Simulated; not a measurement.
ZnS: stiffness from a series of strains

```xyz
2
Lattice="0.0000 2.7046 2.7046 2.7046 0.0000 2.7046 2.7046 2.7046 0.0000" Properties=species:S:1:pos:R:3 pbc="T T T"
Zn    0.0000    0.0000    0.0000
S     4.0570    4.0570    4.0570
```

Atom numbers follow the list: Zn1, S2.

The cell is COD entry 9000107, as deposited and not checked against the literature; nothing was relaxed.

Method: DFT, PBEsol, all-electron LAPW, scalar-relativistic.

Settings: a Γ-centred 8×8×8 k mesh, Fermi–Dirac smearing of 0.01 eV, basis error target 0.25 meV/atom, no spin polarisation.

The strain is applied along the Cartesian axes of the cell as listed (γ is the engineering shear, twice εxy = εyz = εzx). Fractional coordinates are held (clamped ions).

σ is the change of stress from the unstrained cell, whose pressure is -2.17 GPa (positive in compression); in σ tension is positive, so slopes are stress–strain coefficients at that pressure.

Only quantities that a quadratic follows smoothly over the whole series are listed; rougher ones are left out.

```csv
γ,σxy (GPa)
-0.0300,-2.13
-0.0200,-1.38
0.0000,0.00
0.0100,0.64
0.0200,1.26
0.0300,1.85
```

Question: Fit the series and read off the stiffness at zero strain.

Answer: Least-squares fits y = p0 + p1 x + p2 x² to the rows give σxy (GPa): p1 = 66.2, p2 = -150. So C44 (clamped ions) = 66 GPa.

Question: One run, at γ = -0.0100, is withheld. Predict its row.

Answer: The fits give -0.68; the run gave -0.67.

Cost: 7 timed runs behind this (inputs of 2 atoms) needed 25 to 29 s of wall time each (median 27 s), on one thread of Arm Neoverse V1 or Arm Neoverse V2. Launch command: `dft run input.yaml --threads 1 --pin off --max-ram 3072MiB --backend cpu --events-out ev --progress --plain --runs-dir out`. The hosts were shared, so the times are rough. The program was a development build.
